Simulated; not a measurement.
# CuCl2: the effect of functional

The system is CuCl2.

```
Cu Cl
1.0
    -2.20883    2.20883    6.71987
     2.20883   -2.20883    6.71987
     2.20883    2.20883   -6.71987
Cu Cl
1 2
Direct
  0.00000 0.00000 0.00000
  0.00000 0.50000 0.50000
  0.50000 0.00000 0.50000
```

Measurements of this composition are mostly on another form, of space group No. 12.

The cell isn't the ideal one: volume scaled by 0.94.

Alike in all runs:

| Quantity | Value |
| --- | --- |
| Program | unnamed code |
| Task | single point |
| Potentials or basis | built-in PAW |
| k mesh | 8 × 8 × 8 |
| Occupations | fermi-dirac, width 0.05 eV |
| Spin | no spin polarisation |

```tsv
functional	cutoff	pressure (GPa)
LDA	420 eV (not typed: the program's choice for these potentials)	?
PBEsol	420 eV (not typed: the program's choice for these potentials)	0.6
r2SCAN	500 eV (not typed: the program's choice for these potentials)	1.4
```

Question: What does the run with functional LDA give?

Answer: Pressure -0.5 GPa.

Caveats: an odd number of electrons without spin polarisation forces a metal; a magnetic or distorted state may lie lower; the run has no spin polarisation; the PAW data sets come from PBE, with cores solved anew for the run's functional, which leaves a small shift of forces and pressure.

Wall time of the runs with 3 atoms in the input: PBEsol single point, 7.1 s; LDA single point, 7.3 s; r2SCAN single point, 17 s. They ran on one thread of Intel Xeon at 2.3 GHz. Each time covers all that its run computed. The hosts were shared with other jobs. The program was a development build.
